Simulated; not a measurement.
Cs2O (started from an entry of an open crystallographic database) (r2SCAN geometry), in the program:

```
CELL_PARAMETERS angstrom
2.09383 1.20887 6.75678
-2.09383 1.20887 6.75678
0.00000 -2.41774 6.75678
ATOMIC_POSITIONS crystal
Cs 0.25884 0.25884 0.25884
Cs 0.74116 0.74116 0.74116
O 0.00000 0.00000 0.00000
```

G0W0@r2SCAN with 562 empty bands, a screening cutoff of 180 eV and a 6×6×6 mesh (PAW, contour deformation) gives 1.703 eV over the mesh points, from an r2SCAN gap of 1.316 eV; it sums over 574 bands with 555 plane waves in the screening and a wave cutoff of 500 eV. G0W0 values are finite-basis, finite-mesh values. (Simulation; spin polarisation is off.)

(1) Estimate the gap with starting point PBE.

(2) Estimate the gap with starting point HSE06.

(3) Estimate the gap with empty bands 1091, screening cutoff 260 eV.

Answers

(1) 1.617 eV (-0.086 eV), from a Kohn-Sham gap of 0.980 eV.

(2) 2.153 eV (+0.450 eV), from a Kohn-Sham gap of 1.927 eV.

(3) 1.788 eV (+0.085 eV), from a Kohn-Sham gap of 1.316 eV.

The runs are scalar-relativistic, without spin-orbit coupling.

Run times: 4 timed runs behind this (inputs of 3 atoms) took 2 to 15 min of wall time each, on one NVIDIA H100 GPU, with 2 threads of AMD EPYC 7R13 (Zen 3). The hosts were shared with other jobs. The program was a development build.
